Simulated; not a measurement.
**In2SbAs: equation of state with PBEsol**

Crystal: In2SbAs.

```
Sb In As
1.0
     2.26983    1.31049    7.40137
    -2.26983    1.31049    7.40137
     0.00000   -2.62098    7.40137
Sb In As
1 2 1
Direct
  0.62469 0.62469 0.62469
  0.49513 0.49513 0.49513
  0.00491 0.00491 0.00491
  0.12526 0.12526 0.12526
```

The cell comes from a database or a generator and needn't be the stable form of this composition.

```json
{
  "Program": "unnamed code",
  "Task": "equation of state",
  "Functional": "PBEsol",
  "Potentials or basis": "all-electron LAPW, scalar-relativistic",
  "Basis error allowed": "0.001 eV/atom",
  "k mesh": "7 × 7 × 7",
  "Occupations": "fermi-dirac, width 0.05 eV",
  "Spin": "no spin polarisation"
}
```

- Equilibrium volume: 31.39 Å³/atom
- Bulk modulus at fixed shape and positions: 48 GPa
- Pressure derivative of the bulk modulus: 4.9

Energy against volume, from the lowest point:
```
volume (Å³/atom)  energy (meV/atom)
          31.043               0.15
          31.703               0.00
          32.364               3.80
          33.024              11.10
          33.685              21.49
          34.345              34.62
          35.006              50.15
```

All runs of the series together: 9.1 min on 2 threads of AMD EPYC 7R43 64-Core Processor (Zen 3), with other jobs on the host.

Caveat: the cell was scaled at fixed shape and fractional positions, which overstates the stiffness of a crystal with free parameters, most of all of layers and chains. Spin-orbit coupling is left out, which matters for the levels of Sb.
